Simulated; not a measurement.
Theory: DFT PBE, scalar-relativistic, plane waves, PAW. Settings: cutoff 420 eV, Γ-centred meshes spaced at most about 0.3 Å⁻¹, and about 0.25 Å⁻¹ or finer for metals (2π included), Gaussian smearing. No spin polarisation.

These are static total energies at zero pressure.

Compare these two cells of WCl2, each relaxed at this level.

A. Space group P2_1/m (No. 11), monoclinic, a = 5.240 Å, b = 3.021 Å, c = 8.450 Å, β = 92.9°. W is surrounded by 5 Cl at 2.47–2.48 Å; Cl on its first site has 2 W at 2.48 Å; Cl on its second site has 3 W at 2.47–2.48 Å.

B. Space group P-1 (No. 2), triclinic, a = 5.773 Å, b = 6.390 Å, c = 8.142 Å, α = 87.6°, β = 86.1°, γ = 74.1°. W on its first site is surrounded by 5 Cl at 2.39–2.49 Å and 2 W at 2.80–2.92 Å; W on its second site has 5 Cl at 2.40–2.52 Å and 3 W at 2.79–2.92 Å; Cl on its first site is surrounded by 2 W at 2.47–2.49 Å; Cl on its second site has 2 W at 2.41–2.42 Å; around Cl on its third site lie 3 W at 2.45–2.47 Å; 1 more site not described.

Question: Which would you expect to be lower, and how large is the difference?

Answer: B is lower, by 112 meV/atom. A has space group P2_1/m (No. 11), 22.3 Å³/atom and no gap on its mesh; B has space group P-1 (No. 2), 24.0 Å³/atom and a gap of 0.49 eV. Origin: A, invented; B, invented, then shaken at random and relaxed again. The lowest form computed isn't among them: it has space group Cmce (No. 64), 29.7 Å³/atom, is reached from a Materials Project cell and lies 0.44 eV/atom below the best shown.

Weakly bound directions are ill-defined at this level, which has no dispersion term (P2_1/m, P-1), and this can change margins and order among such cells. Spin–orbit coupling, which can matter for W, is left out. Kohn–Sham gaps at this level usually fall short of measured ones. Cells relaxed within their symmetry can be saddle points. Some structure types and database cells were kept out of the candidates from the start, so a known form may be missing.
